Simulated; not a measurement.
**LaRuSi**

Level of theory: DFT, PBE with spin–orbit coupling, two-component spinors; plane waves to 420 eV with PAW datasets, Γ-centred 8×8×4 mesh, 0.05 eV Gaussian smearing. The datasets are the program's generated set soft_2.

```xyz
6
Lattice="4.2529 0.0000 0.0000 0.0000 4.2529 0.0000 0.0000 0.0000 7.1796" Properties=species:S:1:pos:R:3 pbc="T T T"
La    2.1265    0.0000    4.9093
La    0.0000    2.1265    2.2703
Si    2.1265    0.0000    1.1883
Si    0.0000    2.1265    5.9914
Ru    0.0000    0.0000    0.0000
Ru    2.1265    2.1265    0.0000
```

The chain of runs began from a cell as deposited in COD, expanded in volume.

The run above is the reference. The same cell was run again with other input settings; several of them aren't fit for production, so the rows show the settings' effect and aren't properties of the material.

```tsv
keys changed	outcome	ΔE (meV/atom)	P (GPa)	gap on the mesh (eV)	cell moment (μB)	largest force component (eV/Å)	SCF iterations	rough core-seconds	new warnings
none (reference)	converged	0.0	0.0	metal	0.00 (no moment typed)	0.004	–	–	–
hamiltonian.xc: "pbe" → "lda"; scf.initial_density.chi_scale: 0.3; basis.xc_grid: 3	converged	–	-6.5	metal	0.00 (no moment typed)	0.399	13	300	–
hamiltonian.hubbard: {"sites": [{"species": "La", "l": "f", "u_eff": 8.0}], "double_counting": "amf"}; scf.occupations.width: 0.05 → 0.1	converged	–	0.0	metal	0.00 (no moment typed)	0.011	12	400	filled band counts differ across k points
scf.mixing.preconditioner: "none"; kpoints.mp_grid.shift: [0.5, 0.5, 0.5]; hamiltonian.hubbard: {"sites": [{"species": "La", "l": "f", "u_eff": 1.0}], "double_counting": "fll"}	converged	–	0.3	metal	0.00 (no moment typed)	0.043	15	270	filled band counts differ across k points
basis.ecutwfc: 420 → "33.1 Ry"	converged	-0.4	0.0	metal	0.00 (no moment typed)	0.004	12	210	–
hamiltonian.dispersion: "d3bjatm"	converged	–	-2.9	metal	0.00 (no moment typed)	0.028	12	270	–
basis.ecutrho_ratio: 4 → 9	converged	0.0	0.0	metal	0.00 (no moment typed)	0.004	12	200	–
scf.initial_density.chi_scale: 0.3	converged	0.0	0.0	metal	0.00 (no moment typed)	0.004	14	230	–
```

ΔE is the energy with the smearing extrapolated to zero. It is left out where the change alters the Hamiltonian or the spin treatment. The varied runs start from atomic densities (corrected by the program's trained start where that serves), with the default search for lower states unless a row changes it.

What happens with these changes: hamiltonian.xc: "pbe" → "r2scan"; basis.xc_grid: 3; basis.ecutwfc: 420 → "600 eV"?

outcome converged, P (GPa) -1.2, gap on the mesh (eV) metal, cell moment (μB) 0.00 (no moment typed), largest force component (eV/Å) 0.275, SCF iterations 11, rough core-seconds 500.

What happens with these changes: kpoints.mp_grid.grid: [8, 8, 4] → [6, 6, 3]; scf.mixing.algorithm: "msr1"; scf.mixing.beta: 0.3?

outcome converged, ΔE (meV/atom) 3.7, P (GPa) 0.1, gap on the mesh (eV) metal, cell moment (μB) 0.00 (no moment typed), largest force component (eV/Å) 0.049, SCF iterations 11, rough core-seconds 80.

Changing scf.initial_density.chi_scale only steers the path to self-consistency, so the energy stays within 0.5 meV/atom.

The pair part of a dispersion correction pulls inward (a three-body part mostly pushes out), and in metals and ionic crystals with large ions it often overbinds.

Hardware used for the timed runs behind this: 4 threads of Arm Neoverse V1. The hosts were shared, and the program was a development build.
